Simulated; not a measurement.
# H4C: a single-point run

Aim: a sound single-point run of H4C. The structure is shown as the input types it.

Program: an electronic-structure code. Level of theory: density functional or hybrid calculation with the settings of its input, plane waves (as first typed). These are calculated values, not measurements.

## Step 1: The starting structure

It takes space group I-43m (No. 217, cubic). The conventional cell has a = 4.505 Å, b = 4.505 Å, c = 4.505 Å, α = 90.00°, β = 90.00°, γ = 90.00°. H (site symmetry 3m) has 1 C at 1.09 Å as nearest neighbours. C (site symmetry -43m) is surrounded by 4 H at 1.09 Å.

Coordinates:

```cif
data_structure
_symmetry_space_group_name_H-M 'P 1'
_symmetry_Int_Tables_number 1
_cell_length_a 3.9018
_cell_length_b 3.9018
_cell_length_c 3.9018
_cell_angle_alpha 109.471
_cell_angle_beta 109.471
_cell_angle_gamma 109.471
_cell_volume 45.73
loop_
_atom_site_label
_atom_site_type_symbol
_atom_site_fract_x
_atom_site_fract_y
_atom_site_fract_z
_atom_site_occupancy
H1 H 0.00000 0.00000 0.72093 1
H2 H 0.72093 0.00000 0.00000 1
H3 H 0.00000 0.72093 0.00000 1
H4 H 0.27907 0.27907 0.27907 1
C1 C 0.00000 0.00000 0.00000 1
```

## Step 2: The calculation

The input, input.yaml:

```yaml
crystal:
  lattice:
    - [-2.2526877324, 2.2526877324, 2.2526877324]
    - [2.2526877324, -2.2526877324, 2.2526877324]
    - [2.2526877324, 2.2526877324, -2.2526877324]
  atoms:
    - { symbol: H, position: [0.0, 0.0, 0.7209276361] }
    - { symbol: H, position: [0.7209276361, 0.0, 0.0] }
    - { symbol: H, position: [0.0, 0.7209276361, 0.0] }
    - { symbol: H, position: [0.2790723639, 0.2790723639, 0.2790723639] }
    - { symbol: C, position: [0.0, 0.0, 0.0] }
kpoints:
  mp_grid: { grid: [6, 6, 6] }
hamiltonian:
  xc: pbesol
scf:
  occupations: { method: fixed }
  n_extra_bands: 5
  max_iter: 51
output:
  forces: true
  stress: true
  eigenvalues: true
basis:
  ecutrho_ratio: 2
```

Run with:

```sh
> dft run input.yaml --threads 4 --pin off --max-ram 4608MiB --backend cpu --events-out ev --progress --plain --runs-dir out
```

What happens when this is run?

The run converged and reported no error, with warnings (cutoff below recommended). Its log warns: «basis.ecutrho_ratio = 2 (ecutrho = 840 eV) is below the records' recommended 1680 eV»

Look at the input: basis.ecutrho_ratio is 2. The grid or cutoff for the density and potential is too coarse for the wavefunction basis: a density holds Fourier components up to twice the waves' wavevector.

The test: delete basis.ecutrho_ratio (the default then holds).

Of two timed runs behind this (inputs of 5 atoms), the shorter needed 0.71 s of wall time and the longer 1.1 s, on 4 threads of Intel Xeon at 2.5 GHz (Skylake/Cascade Lake). For example: PBEsol single point, 1.1 s. The hosts were shared, and the program was a development build.
